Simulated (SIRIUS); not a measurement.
# In2Au (Fm-3m) in SIRIUS: equation of state, part 4 of 4

SIRIUS 7.12.0. The steps go on from the part before.

**7. Equation of state, PBEsol, 24.28 Å³/atom (volume scaled by 1.06)**

Contents of sirius.json:

```json
{
  "control": {
    "processing_unit": "cpu",
    "std_evp_solver_name": "lapack",
    "gen_evp_solver_name": "lapack",
    "verbosity": 2,
    "print_forces": false,
    "ortho_rf": true,
    "use_second_variation": true,
    "rmt_max": 3.0,
    "num_bands_to_print": 24,
    "save_wf": true
  },
  "parameters": {
    "electronic_structure_method": "full_potential_lapwlo",
    "xc_functionals": ["XC_GGA_X_PBE_SOL", "XC_GGA_C_PBE_SOL"],
    "core_relativity": "dirac",
    "valence_relativity": "iora",
    "num_fv_states": 48,
    "smearing": "fermi_dirac",
    "smearing_width": 0.0018374661,
    "pw_cutoff": 20,
    "gk_cutoff": 3.52,
    "lmax_apw": 11,
    "lmax_rho": 8,
    "lmax_pot": 8,
    "num_mag_dims": 0,
    "auto_rmt": 0,
    "ngridk": [7, 7, 7],
    "shiftk": [0, 0, 0],
    "num_dft_iter": 80,
    "energy_tol": 1e-07,
    "density_tol": 1e-05,
    "use_symmetry": true
  },
  "settings": {"tol_ne": 1e-10},
  "iterative_solver": {"type": "exact"},
  "mixer": {"type": "anderson", "beta": 0.5, "max_history": 8},
  "unit_cell": {
    "lattice_vectors": [[0.0, 6.2639909985, 6.2639909985], [6.2639909985, 0.0, 6.2639909985], [6.2639909985, 6.2639909985, 0.0]],
    "atom_types": ["Au", "In"],
    "atom_files": {"Au": "Au.json", "In": "In.json"},
    "atoms": {"Au": [[0.0, 0.0, 0.0]], "In": [[0.75, 0.75, 0.75], [0.25, 0.25, 0.25]]}
  }
}
```

Contents of Au.json:

```json
{
  "name": "gold",
  "symbol": "Au",
  "number": 79,
  "mass": 196.966569,
  "rmin": 1e-06,
  "rmt": 2.61,
  "nrmt": 800,
  "rinf": 13.44,
  "core": "1s2s2p3s3p3d4s4p4d",
  "valence": [
    {"basis": [{"enu": 0.01, "dme": 0, "n": 0, "auto": 0}, {"enu": 0.01, "dme": 1, "n": 0, "auto": 0}]},
    {"l": 0, "n": 1, "basis": [{"enu": 0.11, "dme": 0, "n": 0, "auto": 0}]},
    {"l": 1, "n": 2, "basis": [{"enu": 0.11, "dme": 0, "n": 0, "auto": 0}]},
    {"l": 2, "n": 3, "basis": [{"enu": 0.11, "dme": 0, "n": 0, "auto": 0}]},
    {"l": 3, "n": 4, "basis": [{"enu": 0.11, "dme": 0, "n": 0, "auto": 0}]},
    {"l": 4, "n": 5, "basis": [{"enu": 0.11, "dme": 0, "n": 0, "auto": 0}]}
  ],
  "lo": [
    {"l": 0, "basis": [{"enu": 0.11, "dme": 0, "n": 0, "auto": 0}, {"enu": 0.11, "dme": 1, "n": 0, "auto": 0}]},
    {
      "l": 0,
      "basis": [{"enu": -3.6444, "dme": 0, "n": 5, "auto": 1}, {"enu": -3.6444, "dme": 1, "n": 5, "auto": 1}]
    },
    {
      "l": 0,
      "basis": [{"enu": -3.6444, "dme": 1, "n": 5, "auto": 1}, {"enu": 0.11, "dme": 0, "n": 0, "auto": 0}]
    },
    {"l": 0, "basis": [{"enu": 0.11, "dme": 0, "n": 0, "auto": 0}, {"enu": 2.4588, "dme": 0, "n": 0, "auto": 0}]},
    {"l": 1, "basis": [{"enu": 0.11, "dme": 0, "n": 0, "auto": 0}, {"enu": 0.11, "dme": 1, "n": 0, "auto": 0}]},
    {
      "l": 1,
      "basis": [{"enu": -1.8679, "dme": 0, "n": 5, "auto": 1}, {"enu": -1.8679, "dme": 1, "n": 5, "auto": 1}]
    },
    {
      "l": 1,
      "basis": [{"enu": -1.8679, "dme": 1, "n": 5, "auto": 1}, {"enu": 0.11, "dme": 0, "n": 0, "auto": 0}]
    },
    {"l": 1, "basis": [{"enu": 0.11, "dme": 0, "n": 0, "auto": 0}, {"enu": 2.8111, "dme": 0, "n": 0, "auto": 0}]},
    {"l": 2, "basis": [{"enu": 0.11, "dme": 0, "n": 0, "auto": 0}, {"enu": 0.11, "dme": 1, "n": 0, "auto": 0}]},
    {"l": 2, "basis": [{"enu": 0.11, "dme": 1, "n": 0, "auto": 0}, {"enu": 0.11, "dme": 2, "n": 0, "auto": 0}]},
    {"l": 2, "basis": [{"enu": 0.11, "dme": 0, "n": 0, "auto": 0}, {"enu": 2.4, "dme": 0, "n": 0, "auto": 0}]},
    {"l": 3, "basis": [{"enu": 0.11, "dme": 0, "n": 0, "auto": 0}, {"enu": 0.11, "dme": 1, "n": 0, "auto": 0}]},
    {
      "l": 3,
      "basis": [{"enu": -2.6791, "dme": 0, "n": 4, "auto": 1}, {"enu": -2.6791, "dme": 1, "n": 4, "auto": 1}]
    },
    {
      "l": 3,
      "basis": [{"enu": -2.6791, "dme": 1, "n": 4, "auto": 1}, {"enu": 0.11, "dme": 0, "n": 0, "auto": 0}]
    },
    {"l": 3, "basis": [{"enu": 0.11, "dme": 0, "n": 0, "auto": 0}, {"enu": 3.5157, "dme": 0, "n": 0, "auto": 0}]},
    {"l": 4, "basis": [{"enu": 0.11, "dme": 0, "n": 0, "auto": 0}, {"enu": 0.11, "dme": 1, "n": 0, "auto": 0}]},
    {"l": 4, "basis": [{"enu": 0.11, "dme": 0, "n": 0, "auto": 0}, {"enu": 2.9285, "dme": 0, "n": 0, "auto": 0}]}
  ],
  "free_atom": [... radial grid and density of the free atom, the start of the SCF ...]
}
```

Contents of In.json:

```json
{
  "name": "indium",
  "symbol": "In",
  "number": 49,
  "mass": 114.818,
  "rmin": 1e-06,
  "rmt": 2.51,
  "nrmt": 800,
  "rinf": 19.56,
  "core": "1s2s2p3s3p3d",
  "valence": [
    {"basis": [{"enu": 0.01, "dme": 0, "n": 0, "auto": 0}, {"enu": 0.01, "dme": 1, "n": 0, "auto": 0}]},
    {"l": 0, "n": 1, "basis": [{"enu": 0.0541, "dme": 0, "n": 0, "auto": 0}]},
    {"l": 1, "n": 2, "basis": [{"enu": 0.11, "dme": 0, "n": 0, "auto": 0}]},
    {"l": 2, "n": 3, "basis": [{"enu": 0.11, "dme": 0, "n": 0, "auto": 0}]},
    {"l": 3, "n": 4, "basis": [{"enu": 0.11, "dme": 0, "n": 0, "auto": 0}]}
  ],
  "lo": [
    {
      "l": 0,
      "basis": [{"enu": 0.0541, "dme": 0, "n": 0, "auto": 0}, {"enu": 0.0541, "dme": 1, "n": 0, "auto": 0}]
    },
    {
      "l": 0,
      "basis": [{"enu": -4.1673, "dme": 0, "n": 4, "auto": 1}, {"enu": -4.1673, "dme": 1, "n": 4, "auto": 1}]
    },
    {
      "l": 0,
      "basis": [{"enu": -4.1673, "dme": 1, "n": 4, "auto": 1}, {"enu": 0.0541, "dme": 0, "n": 0, "auto": 0}]
    },
    {
      "l": 0,
      "basis": [{"enu": 0.0541, "dme": 0, "n": 0, "auto": 0}, {"enu": 2.5938, "dme": 0, "n": 0, "auto": 0}]
    },
    {"l": 1, "basis": [{"enu": 0.11, "dme": 0, "n": 0, "auto": 0}, {"enu": 0.11, "dme": 1, "n": 0, "auto": 0}]},
    {
      "l": 1,
      "basis": [{"enu": -2.6547, "dme": 0, "n": 4, "auto": 1}, {"enu": -2.6547, "dme": 1, "n": 4, "auto": 1}]
    },
    {
      "l": 1,
      "basis": [{"enu": -2.6547, "dme": 1, "n": 4, "auto": 1}, {"enu": 0.11, "dme": 0, "n": 0, "auto": 0}]
    },
    {"l": 1, "basis": [{"enu": 0.11, "dme": 0, "n": 0, "auto": 0}, {"enu": 3.0306, "dme": 0, "n": 0, "auto": 0}]},
    {"l": 2, "basis": [{"enu": 0.11, "dme": 0, "n": 0, "auto": 0}, {"enu": 0.11, "dme": 1, "n": 0, "auto": 0}]},
    {
      "l": 2,
      "basis": [{"enu": -0.4803, "dme": 0, "n": 4, "auto": 1}, {"enu": -0.4803, "dme": 1, "n": 4, "auto": 1}]
    },
    {
      "l": 2,
      "basis": [{"enu": -0.4803, "dme": 1, "n": 4, "auto": 1}, {"enu": 0.11, "dme": 0, "n": 0, "auto": 0}]
    },
    {"l": 2, "basis": [{"enu": 0.11, "dme": 0, "n": 0, "auto": 0}, {"enu": 3.4115, "dme": 0, "n": 0, "auto": 0}]},
    {"l": 3, "basis": [{"enu": 0.11, "dme": 0, "n": 0, "auto": 0}, {"enu": 0.11, "dme": 1, "n": 0, "auto": 0}]},
    {"l": 3, "basis": [{"enu": 0.11, "dme": 0, "n": 0, "auto": 0}, {"enu": 2.8719, "dme": 0, "n": 0, "auto": 0}]}
  ],
  "free_atom": [... radial grid and density of the free atom, the start of the SCF ...]
}
```

Contents of sirius_start.json:

```json
{
  "control": {
    "processing_unit": "cpu",
    "std_evp_solver_name": "lapack",
    "gen_evp_solver_name": "lapack",
    "verbosity": 1,
    "print_forces": false,
    "ortho_rf": true,
    "use_second_variation": true,
    "rmt_max": 3.0,
    "num_bands_to_print": 24,
    "save_wf": false
  },
  "parameters": {
    "electronic_structure_method": "full_potential_lapwlo",
    "xc_functionals": ["XC_LDA_X", "XC_LDA_C_PW"],
    "core_relativity": "dirac",
    "valence_relativity": "iora",
    "num_fv_states": 48,
    "smearing": "fermi_dirac",
    "smearing_width": 0.0055123983,
    "pw_cutoff": 20,
    "gk_cutoff": 2.82,
    "lmax_apw": 11,
    "lmax_rho": 8,
    "lmax_pot": 8,
    "num_mag_dims": 0,
    "auto_rmt": 0,
    "ngridk": [3, 3, 3],
    "shiftk": [0, 0, 0],
    "num_dft_iter": 30,
    "energy_tol": 0.01,
    "density_tol": 0.05,
    "use_symmetry": true
  },
  "settings": {"tol_ne": 1e-10},
  "iterative_solver": {"type": "exact"},
  "mixer": {"type": "anderson", "beta": 0.5, "max_history": 8},
  "unit_cell": {
    "lattice_vectors": [[0.0, 6.2639909985, 6.2639909985], [6.2639909985, 0.0, 6.2639909985], [6.2639909985, 6.2639909985, 0.0]],
    "atom_types": ["Au", "In"],
    "atom_files": {"Au": "Au.json", "In": "In.json"},
    "atoms": {"Au": [[0.0, 0.0, 0.0]], "In": [[0.75, 0.75, 0.75], [0.25, 0.25, 0.25]]}
  }
}
```

Potentials or basis: all-electron FP-LAPW, apw+lo standard.

Command:

```
$ OMP_NUM_THREADS=1 sirius.scf --input=sirius_start.json --output=start.json
$ OMP_NUM_THREADS=1 sirius.scf --input=sirius.json --output=output.json --task=1
```

The log of the run:

```text
[info] SIRIUS version : 7.12.0
[info] number of MPI ranks           : 1
[info] MPI grid                      : 1 1
[info] maximum number of OMP threads : 1
[fft] FFT context for density and potential
[fft] =====================================
[fft]   plane wave cutoff                     : 20
[fft]   grid size                             : 60 60 60   total : 216000
[fft]   grid limits                           : -29 30   -29 30   -29 30
[fft]   number of G-vectors within the cutoff : 66299
[fft]   number of G-shells                    : 1700
[fft] FFT context for coarse grid
[fft] =====================================
[fft]   plane wave cutoff                     : 7.04
[fft]   grid size                             : 24 24 24   total : 13824
[fft]   grid limits                           : -11 12   -11 12   -11 12
[fft]   number of G-vectors within the cutoff : 2891
[fft]   number of G-shells                    : 104
[unit cell] lattice vectors
[unit cell]   a1 :       0.0000000000      6.2639909985      6.2639909985
[unit cell]   a2 :       6.2639909985      0.0000000000      6.2639909985
[unit cell]   a3 :       6.2639909985      6.2639909985      0.0000000000
[unit cell] reciprocal lattice vectors
[unit cell]   b1 :      -0.5015321150      0.5015321150      0.5015321150
[unit cell]   b2 :       0.5015321150     -0.5015321150      0.5015321150
[unit cell]   b3 :       0.5015321150      0.5015321150     -0.5015321150
[unit cell] unit cell volume :       491.56773630 [a.u.^3]
[unit cell] 1/sqrt(omega)    :         0.04510330
[... 414 lines left out ...]
[diagonalize] ik:   16   -4.022182   -4.022173   -3.688487   -2.697641   -2.697175   -2.697175   -2.697175   -2.696810   -2.696809   -2.696809   -2.497592   -2.497561   -2.497542   -2.497490   -2.497471   -2.497440   -1.898724   -1.898720   -1.898720   -0.324781   -0.322849   -0.319529   -0.319145   -0.318621
[diagonalize] ik:   17   -4.022179   -4.022176   -3.688487   -2.697641   -2.697175   -2.697175   -2.697175   -2.696810   -2.696809   -2.696809   -2.497589   -2.497571   -2.497533   -2.497501   -2.497462   -2.497444   -1.898725   -1.898722   -1.898721   -0.322810   -0.321736   -0.319870   -0.319052   -0.318260
[diagonalize] ik:   18   -4.022180   -4.022175   -3.688487   -2.697640   -2.697175   -2.697175   -2.697175   -2.696809   -2.696809   -2.696809   -2.497596   -2.497595   -2.497564   -2.497467   -2.497436   -2.497435   -1.898726   -1.898720   -1.898719   -0.324257   -0.323522   -0.320799   -0.318303   -0.317822
[diagonalize] ik:   19   -4.022178   -4.022177   -3.688487   -2.697641   -2.697176   -2.697175   -2.697175   -2.696810   -2.696810   -2.696809   -2.497603   -2.497592   -2.497536   -2.497500   -2.497443   -2.497432   -1.898726   -1.898724   -1.898721   -0.322523   -0.322299   -0.322008   -0.319823   -0.317598
[generate_core_charge_density] atom class : 0
[generate_core_charge_density]   n,l,k : 1 0 1  energy :       -2962.84246921
[generate_core_charge_density]   n,l,k : 2 0 1  energy :        -522.14563160
[generate_core_charge_density]   n,l,k : 2 1 1  energy :        -500.67043495
[generate_core_charge_density]   n,l,k : 2 1 2  energy :        -433.23466258
[generate_core_charge_density]   n,l,k : 3 0 1  energy :        -123.01555118
[generate_core_charge_density]   n,l,k : 3 1 1  energy :        -113.37053819
[generate_core_charge_density]   n,l,k : 3 1 2  energy :         -98.48946462
[generate_core_charge_density]   n,l,k : 3 2 2  energy :         -82.49192232
[generate_core_charge_density]   n,l,k : 3 2 3  energy :         -79.29300156
[generate_core_charge_density]   n,l,k : 4 0 1  energy :         -26.47026590
[generate_core_charge_density]   n,l,k : 4 1 1  energy :         -22.35966917
[... 37 lines left out ...]
[find] valence_eval_sum               :    -107.61775814
[find] core_eval_sum                  :  -18695.24169322
[find] kinetic energy                 :   34230.23370658
[find] enuc                           :  -38286.79869637
[find] <rho|V^{XC}>                   :    -888.12998697
[find] <rho|E^{XC}>                   :    -674.83496711
[find] <mag|B^{XC}>                   :       0.00000000
[find] <rho|V^{H}>                    :  -52144.96317096
[find] smearing (-TS)                 :      -0.00039737
[find] SCF correction                 :       0.00008405
[find] Total energy                   :  -30803.88145834 (Ha),  -61607.76291668 (Ry)
[find] Free energy (E-TS)             :  -30803.88185571 (Ha),  -61607.76371142 (Ry)
[find] band gap (eV)                  :       0.00000000
[find] Efermi                         :       0.22225855
[find] iteration : 7, RMS (target) : 5.0991e-06 (1.0000e-05) , energy difference (target) : 4.4121e-08 (1.0000e-07)
[find] converged after 8 SCF iterations!
[find] Charges and magnetic moments
[find] --------------------------------------------------------------------------------
[find] atom      charge    core leakage
[find] --------------------------------------------------------------------------------
[find]    0   77.833655    1.246137e-08
[find]    1   47.145260    3.560249e-10
[find]    2   47.145260    3.560249e-10
[find] total core leakage    : 1.31734226e-08
[find] interstitial charge   : 4.875817
[find] total charge          : 176.999993
[find] Energy
[find] --------------------------------------------------------------------------------
[find] valence_eval_sum               :    -107.61775814
[find] core_eval_sum                  :  -18695.24169322
[find] kinetic energy                 :   34230.23370658
[find] enuc                           :  -38286.79869637
[find] <rho|V^{XC}>                   :    -888.12998697
[find] <rho|E^{XC}>                   :    -674.83496711
[find] <mag|B^{XC}>                   :       0.00000000
[find] <rho|V^{H}>                    :  -52144.96317096
[find] smearing (-TS)                 :      -0.00039737
[find] SCF correction                 :       0.00008405
[find] Total energy                   :  -30803.88145834 (Ha),  -61607.76291668 (Ry)
[find] Free energy (E-TS)             :  -30803.88185571 (Ha),  -61607.76371142 (Ry)
[find] band gap (eV)                  :       0.00000000
[find] Efermi                         :       0.22225855
```

Wall time 74 s (1 thread of AMD EPYC 9R45 (Zen 5), shared host); peak memory 0.65 GiB.

Results:

| Item | Value |
| --- | --- |
| Free energy | -838216.3271 eV |
| Band gap on the k mesh | none (metal or under the smearing width) |
| All electrons inside the program's atomic spheres | Au 77.83; In 47.15 (radii Au 2.61, In 2.51 bohr) |

**8. Equation of state, PBEsol**

No new run: the results of the series are fitted here.

Results:

```
Equilibrium volume                      : 23.43 Å³/atom
Bulk modulus                            : 60 GPa
Pressure derivative of the bulk modulus : 6.9 (rough: it moves with the points fitted)
```

Energy against volume, from the lowest point:
| volume (Å³/atom) | energy (meV/atom) |
| --- | --- |
| 21.532 | 36.14 |
| 21.990 | 19.43 |
| 22.448 | 8.85 |
| 22.907 | 2.68 |
| 23.365 | 0.00 |
| 23.823 | 1.21 |
| 24.281 | 5.47 |

The run has no spin-orbit coupling, so splittings on Au are missing. Zero-point motion and thermal expansion aren't in these numbers.
